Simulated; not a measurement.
The system is CuI.

```
I Cu
1.0
     4.09020    0.00000    0.00000
     0.00000    4.09020    0.00000
     0.00000    0.00000    6.55146
I Cu
2 2
Cartesian
  0.0000 2.0451 4.8680
  2.0451 0.0000 1.6835
  0.0000 0.0000 0.0000
  2.0451 2.0451 0.0000
```

Measurements of this composition are mostly on another form, of space group No. 216.

Base run:

```yaml
Program: an electronic-structure code
Functional: LDA
Potentials_or_basis: all-electron LAPW, scalar-relativistic
Cutoff: 255 eV (chosen from the basis error)
Basis_error_allowed: 0.002 eV/atom
k_mesh: 7 × 7 × 4
Occupations: fermi-dirac, width 0.05 eV
Spin: no spin polarisation
```

Its results: band gap on the k mesh 1.41 eV, direct; pressure -3.6 GPa; largest force 0.490 eV/Å.

Q: The run is repeated on the same cell with these changes: functional from LDA to r2SCAN. What comes out?

A: Band gap on the k mesh 2.09 eV, direct; pressure 0.2 GPa; largest force 0.006 eV/Å.

r2SCAN gives the wider gap, since meta-GGAs in the generalised Kohn-Sham scheme recover part of the derivative discontinuity.

Caveats: spin-orbit coupling is left out, which moves the levels of the heavy elements.

Wall times with 4 atoms in the input: LDA band structure, 43 s; r2SCAN band structure, 51 s. They ran on 2 threads of AMD EPYC 7R43 (Zen 3). Each time covers all that its run computed. The hosts were shared, so the times are rough. The program was a development build.
